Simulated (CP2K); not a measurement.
Runs of CP2K 2026.2 on BPO4. The structure is tetragonal, space group I-4 (No. 82). The conventional cell has a = 4.332 Å, b = 4.332 Å, c = 6.640 Å, α = 90.00°, β = 90.00°, γ = 90.00°. P (site symmetry -4) is surrounded by 4 O at 1.54 Å. O (site symmetry 1) has 1 B at 1.44 Å and 1 P at 1.54 Å as nearest neighbours. Around B (site symmetry -4) lie 4 O at 1.44 Å. 

```csv
level,potentials or basis,smearing,EPS_DEFAULT,points a segment of the path (NPOINTS),bands added on the path,CUTOFF of the grids,gap on the mesh (eV),pressure (GPa),largest force (eV/Å)
PBEsol,"POTENTIAL_UZH P GTH-PBE-q5, O GTH-PBE-q6, B GTH-PBE-q3; TZVP-MOLOPT-PBE-GTH basis",fermi-dirac 0.05 eV,1.0E-10,8,6,600 Ry,7.36,7.1,1.36
LDA,"GTH_POTENTIALS P GTH-PADE-q5, O GTH-PADE-q6, B GTH-PADE-q3; TZVP-MOLOPT-PBE-GTH basis",fermi-dirac 0.1 eV,1.0E-10,8,4,600 Ry,7.28,(a),1.39
TB-mBJ,"POTENTIAL_UZH P GTH-PBE-q5, O GTH-PBE-q6, B GTH-PBE-q3; TZVP-MOLOPT-PBE-GTH basis",fermi-dirac 0.1 eV,1.0E-9,10,6,850 Ry,(c),-,-
r2SCAN,"POTENTIAL_UZH P GTH-SCAN-q5, O GTH-SCAN-q6, B GTH-SCAN-q3; TZVP-MOLOPT-SCAN-GTH basis",fermi-dirac 0.0259 eV,1.0E-9,8,6,850 Ry,8.17,(b),1.67
```

Alike in all rows: task band structure; no spin polarisation; cell as given; k mesh 9 × 9 × 9.

Estimate the missing entries.

(a) -0.5; (b) 3.3; (c) 8.23.

Caveats: the basis of atomic orbitals isn't converged, which shifts pressures, moduli and gaps; the potentials were made for another functional, which shifts forces and pressure (some runs); forces of over 1 eV/Å show positions far from the minimum, so gaps and moduli don't describe the material at rest (some runs); this is a model potential without an energy functional, so only levels have meaning (some runs).

Wall-clock times with 6 atoms in the input: LDA band structure, 32 s; PBEsol band structure, 34 s; r2SCAN band structure, 39 s; TB-mBJ band structure, 55 s. They ran on 4 MPI ranks of Arm Neoverse V2. Launch command: `OMP_NUM_THREADS=1 mpirun -n 4 cp2k.psmp -i bpo4_bands.inp -o bpo4_bands.out`. Each time covers all that its run computed. The hosts were shared, so the times are rough.
